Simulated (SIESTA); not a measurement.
Runs of SIESTA 5.4.2 on AlAs. The structure is cubic, space group F-43m (No. 216). Conventional cell: a = 5.661 Å, b = 5.661 Å, c = 5.661 Å, α = 90.00°, β = 90.00°, γ = 90.00°. As (site symmetry -43m) is surrounded by 4 Al at 2.45 Å. Al (site symmetry -43m) is surrounded by 4 As at 2.45 Å. 

| task | level | potentials or basis | spin | cell | k mesh | optimiser | force tolerance | gap on the mesh (eV) | pressure (GPa) | relaxed volume (Å³/atom) |
| --- | --- | --- | --- | --- | --- | --- | --- | --- | --- | --- |
| relaxation of cell and atoms | PBE | PseudoDojo 0.4 standard (PBE files), TZP (energy shift 0.002 Ry; radii capped at 9.5 bohr) | off | relaxed | 8 × 8 × 8 | CG | 0.01 eV/Å | (c) | 0.0 | 23.82 |
| relaxation of cell and atoms | RPBE | PseudoDojo 0.4 standard (PBE files), DZP (energy shift 0.002 Ry; radii capped at 9.5 bohr) | off | relaxed | 8 × 8 × 8 | Broyden | 0.02 eV/Å | 1.79 | 0.0 | (a) |
| band structure | vdW-DF-cx | PseudoDojo 0.4 standard (PBE files), DZP (energy shift 0.002 Ry; radii capped at 9.5 bohr) | off | as given | 8 × 8 × 8 | - | - | 1.63 | (b) | - |
| band structure | PBE | PseudoDojo 0.4 standard (PBE files, fully relativistic), TZP (energy shift 0.002 Ry; radii capped at 9.5 bohr) | non-collinear, zero start, SOC | as given | 6 × 6 × 6 | - | - | 1.52 | 3.6 | - |

Alike in all rows: smearing fermi-dirac 0.05 eV; grid cutoff 500 Ry; energy shift 0.002 Ry.

Problem. Fill in the values left out.

Solution. (a) 24.34; (b) 2.8; (c) 1.70.

Caveats: semicore shells carry a single zeta, which can move pressures by several GPa and volumes by a few percent; the basis of atomic orbitals isn't converged, which shifts pressures, moduli and gaps; the potentials were made for another functional, which shifts forces and pressure (some runs).

A k mesh can miss the band edges, and rows without SOC leave out spin-orbit coupling on As.

Wall time of the runs with 2 atoms in the input: vdW-DF-cx band structure, 57 s; RPBE cell relaxation, 1.8 min; PBE band structure with spin-orbit coupling, 2.6 min; PBE cell relaxation, 3.4 min. They ran on one thread of Arm Neoverse V1. Launch command of the longest: `siesta < AlAs.fdf > AlAs.out 2>&1`. Each time covers all that its run computed. The hosts were shared with other jobs, which can slow a run.
